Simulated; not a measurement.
# Bi2Te2Se (R-3m): relaxation of cell and atoms with PBE

Aim: the relaxation of cell and atoms of Bi2Te2Se with PBE.

Program: an electronic-structure code. These are calculated values, not measurements. Logs are shortened: lines on timing, memory, paths and dates and some standing lists are left out, and cuts for length are marked.

**1. The crystal as given**

The structure is trigonal, space group R-3m (No. 166). The conventional cell has a = 4.322 Å, b = 4.322 Å, c = 31.757 Å, α = 90.00°, β = 90.00°, γ = 120.00°. Bi (site symmetry 3m) is surrounded by 3 Te at 3.05 Å and 3 Se at 3.11 Å. Te (site symmetry 3m) is surrounded by 3 Bi at 3.05 Å. Se (site symmetry -3m) is surrounded by 6 Bi at 3.11 Å.

The cell is a database's computed one.

**2. Relaxation of cell and atoms, PBE**

File input.yaml:

```yaml
crystal:
  lattice:
    - [2.1609687617, 1.2476358963, 10.5855712543]
    - [-2.1609687617, 1.2476358963, 10.5855712543]
    - [0.0, -2.4952717926, 10.5855712543]
  atoms:
    - { symbol: Bi, position: [0.39172124, 0.39172124, 0.39172124] }
    - { symbol: Bi, position: [0.60827876, 0.60827876, 0.60827876] }
    - { symbol: Te, position: [0.78040487, 0.78040487, 0.78040487] }
    - { symbol: Te, position: [0.21959513, 0.21959513, 0.21959513] }
    - { symbol: Se, position: [0.0, 0.0, 0.0] }
hamiltonian:
  xc: pbe
  pseudopotentials: { kind: paw }
kpoints:
  mp_grid: { grid: [7, 7, 7] }
scf:
  occupations: { method: fermi_dirac, width: 0.05 }
output:
  forces: true
  stress: true
relax:
  f_tol: 0.01
  max_steps: 40
  cell: { stress_tol: 0.05 }
```

Potentials or basis: built-in PAW.

Command:

```bash
$ dft run input.yaml --threads 2 --pin off --max-ram 5632MiB --backend cpu --events-out ev --progress --plain --runs-dir out
```

Standard output:

```text
Warning: RAYON_NUM_THREADS=2 ignored (pool sized by the plan → 2); use --threads N
basis.fft_grid_basis auto: the FFT boxes are laid along the combinations [[1, 0, -1], [0, 1, -1], [0, 0, 1]] of the cell's own vectors, 4.322, 4.322 and 10.876 Å long. The dense box has 30×30×75 points. Along the cell's own vectors, as sized, it would have 75×75×75, 6.25 times as many. Of the 12 symmetry operations that the crystal satisfies within crystal.symmetry.tolerance (time reversal apart; of a slab, those that keep its plane) the dense box along the cell's own vectors carries 12, and the one as laid loses 8 of those. basis.fft_grid_basis: typed keeps the cell's own vectors: state it where this run's energies or levels are differenced outside the engine with another run's, or held beside a run that keeps those vectors.
Engine: dft, x86_64-unknown-linux-gnu
Pseudopotentials: kind: paw
Pseudopotential: Bi, paw, valence charge 15, recommended cutoff 420 eV (normal), Bi.paw
Pseudopotential: Te, paw, valence charge 16, recommended cutoff 420 eV (normal), Te.paw
Pseudopotential: Se, paw, valence charge 16, recommended cutoff 420 eV (normal), Se.paw
Functional definition: PBE
  parameter kappa = 0.804
  parameter beta = 0.06672455060314922
  exchange = pbe_x(kappa = kappa, mu = beta*pi^2/3)
  correlation = pbe_c(beta = beta)
Crystal: 5 atoms, lattice volume = 171.239 Å³
Basis set: ecut = 420 eV, 3335 PW (Γ), FFT grids on a1−a3, a2−a3, a3, exchange–correlation on 60×60×150 points (8 copies of the dense FFT grid, shifted against one another)
Bands: 47, of which v1, the nominal top of the filled ones, is band 39 counted from 1 (38 counted from 0)
Symmetry: 12 space group operations
Space group: R-3m (ITA 166), of the structure as read, at distance tolerance 5.6e-5 Å
k-points: 44 of 343
Non-local potential: Bi, projectors of the file, l = 0: 2, l = 1: 2, l = 2: 2, l = 3: 2
Non-local potential: Te, projectors of the file, l = 0: 2, l = 1: 2, l = 2: 2, l = 3: 2
Non-local potential: Se, projectors of the file, l = 0: 2, l = 1: 2, l = 2: 3, l = 3: 1
PAW form: soft (Blöchl's): semilocal exchange-correlation on the pseudo side does not see the compensation charge
PAW one-centre angular grid: Bi, 590 points (default); XC on 64 Gauss nodes
PAW one-centre angular grid: Te, 590 points (default); XC on 64 Gauss nodes
PAW one-centre angular grid: Se, 590 points (default); XC on 64 Gauss nodes
Initial density: superposition of atomic densities (neutral atoms: chi_scale 0, normalization atom), corrected by the library's trained network
Initial wavefunctions: pseudopotential atomic-orbital guess
Functional: x = pbe(κ = 0.804, μ = 0.2195149727645171), c = pbe(β = 0.06672455060314922)
SCF iter   1: F=—  HF=-44223.617615 eV  |F-HF|=—  |Δ(HF+E_count)|=         —  Δρ=1.07e-3  dr2=2.85e-3  ethr=1.77e-3  ⟨swp⟩=8.7  Hψ=8815  notcnv=0  defer=5
preconditioner: auto → Resta (q_TF=auto, 2.393 Å⁻¹)  ε∞=4.0  [insulator: Δε(μ)=0.467 eV  Ē_g=8.626 eV  σ=0.050 eV  W_gap=0.98  n_scr=44 (ndim 8)  ℏωp=15.0 eV  f_vac=0.050  D(μ)=0.00/eV (n_scr^D=0)  ε∞_Penn≈4.0]
SCF iter   2: F=—  HF=-44223.615122 eV  |F-HF|=—  |Δ(HF+E_count)|=   2.49e-3  Δρ=5.52e-4  dr2=4.25e-4  ethr=3.66e-6  ⟨swp⟩=3.0  Hψ=4374  notcnv=0  defer=23
SCF iter   3: F=—  HF=-44223.615396 eV  |F-HF|=—  |Δ(HF+E_count)|=   2.74e-4  Δρ=3.00e-4  dr2=1.61e-4  ethr=5.45e-7  ⟨swp⟩=2.2  Hψ=3203  notcnv=0  defer=23
[... 49 lines left out ...]
SCF iter   3: F=—  HF=-44223.624014 eV  |F-HF|=—  |Δ(HF+E_count)|=   5.88e-4  Δρ=1.43e-5  dr2=4.05e-7  ethr=7.25e-10  ⟨swp⟩=2.0  Hψ=2628  notcnv=0
SCF iter   4: F=—  HF=-44223.624021 eV  |F-HF|=—  |Δ(HF+E_count)|=   7.20e-6  Δρ=4.23e-6  dr2=8.07e-9  ethr=5.20e-10  ⟨swp⟩=1.4  Hψ=2166  notcnv=0
SCF iter   5: F=—  HF=-44223.624022 eV  |F-HF|=—  |Δ(HF+E_count)|=   7.50e-7  Δρ=5.09e-7  dr2=7.56e-10  ethr=1.03e-11  ⟨swp⟩=2.0  Hψ=3785  notcnv=0
SCF iter   6: F=—  HF=-44223.624022 eV  |F-HF|=—  |Δ(HF+E_count)|=   1.47e-9  Δρ=2.53e-7  dr2=2.69e-10  ethr=1.00e-12  ⟨swp⟩=2.0  Hψ=3784  notcnv=0
SCF iter   7: F=—  HF=-44223.624022 eV  |F-HF|=—  |Δ(HF+E_count)|=  1.89e-10  Δρ=9.75e-8  dr2=5.14e-11  ethr=1.00e-12  ⟨swp⟩=2.0  Hψ=2337  notcnv=0
SCF iter   8: F=-44223.624022 eV  HF=-44223.624022 eV  |F-HF|=2.91e-11  |Δ(HF+E_count)|=  4.37e-11  Δρ=3.19e-8  dr2=3.01e-12  ethr=1.00e-12  ⟨swp⟩=5.0  Hψ=6527  notcnv=0
SCF 5 converged in 8 iterations: F = -44223.624022 eV  dr2 = 3.01e-12
relax step   5: F+E_penalty+E_count = -44223.62402189 eV  Δ(F+E_penalty+E_count) = -3.885e-4 eV  max|allowed force component| = 3.149e-3 eV/Å  Δτ_max = 0.0000 Å  P = +0.017 GPa  Ω = 173.834 Å³  stress off target by 2.12e-2 GPa  SCF on the basis re-selected at this cell (its energy is not comparable with the rows above)  (8 SCF iters)
basis re-selected at this cell: Δ(F+E_penalty+E_count) = -3.885e-4 eV, ΔP = -0.001 GPa vs the last step (what re-selecting the basis moved, of the pressure what is left beyond the Pulay correction that the steps carried, after the strain that the cell walked since its last selection, with what the two solves' SCF thresholds leave and, on support functions, any second-order correction that the steps lacked; it is no measure of the basis error at this ecutwfc). This SCF's stress stands 2.12e-2 GPa from its target on what of the cell is left free (relax.cell.stress_tol is 5.00e-2 GPa) and its largest allowed force component is 3.15e-3 eV/Å (relax.f_tol is 1.00e-2 eV/Å): within both
SCF converged after 8 iterations
Free energy (F): -44223.624022 eV
Harris-Foulkes:  -44223.624022 eV  (|F-HF|=2.91e-11)
Internal energy: -44223.623950 eV  (E = F + TS)
E sigma→0 (E₀):  -44223.623986 eV
Entropy (-TS):   -0.000072 eV (-0.014 meV/atom)
Fermi energy:    8.006472 eV
--- Per-component energies (eV) ---
  E_band       = -1189.817193
  E_kinetic    = 1079.446818
  E_local      = -9058.356177  (includes V_loc(G=0)·N_el)
  E_nonlocal   = -93.471275
  E_hartree    = 4294.766435
  E_xc         = -655.240403
  E_vxc        = -594.258020  (∫ρ·V_xc dr)
  E_paw        = -32561.404166  (= ΣΔE_a)
  E_vpaw       = -1112.709673  (= ΣTr[D̂ρ^β])
  E_aug_tail   = -0.001805  (compensation charges beyond the density's cutoff)
  E_ewald      = -7229.363377
  E_smearing   = -0.000072  (= −TS)
  E_closure    = 0.000000  (closes the sum)
  Σ components = -44223.624022   (vs F -44223.624022, Δ=0.00e0)
--- Forces (eV/Å), atoms counted from 1 ---
  atom   1  Bi     0.00000000     0.00000000    -0.00314884
  atom   2  Bi    -0.00000000    -0.00000000     0.00314884
  atom   3  Te     0.00000000     0.00000000     0.00202746
  atom   4  Te     0.00000000    -0.00000000    -0.00202746
  atom   5  Se     0.00000000     0.00000000     0.00000000
  max |Σ_I F_I| component: 4.34e-19 eV/Å
--- Stress (GPa, compression-positive) ---
        0.021238       0.000000       0.000000
        0.000000       0.021238      -0.000000
        0.000000      -0.000000       0.008176
  P = ⅓ Tr σ = 0.0169 GPa (0.169 kbar)
--- Relaxed structure (4 steps of the walk, 4 accepted, 1 SCFs on fresh bases) ---
  F+E_penalty+E_count = -44223.62402189 eV   max|allowed force component| = 3.149e-3 eV/Å   (the final SCF, on the basis selected at the relaxed cell)
  cell:  # Å, volume = 173.8338 Å³
    - [2.175110365552372, 1.2558005550688072, 10.606716300244928]
    - [-2.175110365552372, 1.2558005550688072, 10.606716300244928]
    - [-8.085736026469771e-34, -2.5116011101376143, 10.606716300244928]
  atoms:
    - { symbol: Bi, position: [0.3919320342910827, 0.3919320342910827, 0.3919320342910827] }
    - { symbol: Bi, position: [0.6080679657089176, 0.6080679657089176, 0.6080679657089176] }
    - { symbol: Te, position: [0.780767219401027, 0.780767219401027, 0.780767219401027] }
    - { symbol: Te, position: [0.21923278059897308, 0.21923278059897308, 0.21923278059897308] }
    - { symbol: Se, position: [2.201839880179448e-36, 5.567591072760033e-35, -1.306534146931695e-34] }
```

It took 76 s on 2 threads of Intel Xeon at 2.50GHz (Skylake/Cascade Lake), shared host; peak memory 0.67 GiB.

What came out:

| Property | Result |
| --- | --- |
| Free energy | -44223.6240 eV |
| Relaxed volume | 34.77 Å³/atom |
| Relaxed cell | a = 10.900 Å, b = 10.900 Å, c = 10.900 Å, α = 23.02°, β = 23.02°, γ = 23.02° |
| Space group after relaxing (to 0.05 Å) | R-3m (No. 166) |
| Energy gained by relaxing | 1.7 meV/atom |
| Ionic steps | 5 |
| Pressure after relaxing | 0.0 GPa |
| Largest force after relaxing | 0.003 eV/Å |
| Band gap on the k mesh | 0.46 eV |

Forces in eV/Å, atoms in the order of the input:
```
Bi   0.000  0.000 -0.003
Bi   0.000  0.000  0.003
Te   0.000  0.000  0.002
Te   0.000  0.000 -0.002
Se   0.000  0.000  0.000
```

The path:
```csv
step,energy change (eV),largest force (eV/Å),volume (Å³)
1,0.0000,0.1394,171.24
2,-0.0029,0.1249,174.75
3,-0.0077,0.0123,174.66
4,-0.0082,0.0032,173.83
5,-0.0086,0.0031,173.83
```

Final structure:
```
Bi Te Se
1.0
     2.17511    1.25580   10.60672
    -2.17511    1.25580   10.60672
     0.00000   -2.51160   10.60672
Bi Te Se
2 2 1
Direct
  0.39193 0.39193 0.39193
  0.60807 0.60807 0.60807
  0.78077 0.78077 0.78077
  0.21923 0.21923 0.21923
  0.00000 0.00000 0.00000
```

Caveat: odd divisions of the mesh miss points on the zone boundary, where band edges often lie, so the gap on the mesh can be too wide; the plane-wave basis is chosen anew once the cell has moved, so the energies of steps on either side of that aren't comparable; spin-orbit coupling is left out, which as a rule narrows the gap of such compounds by several tenths of an eV.
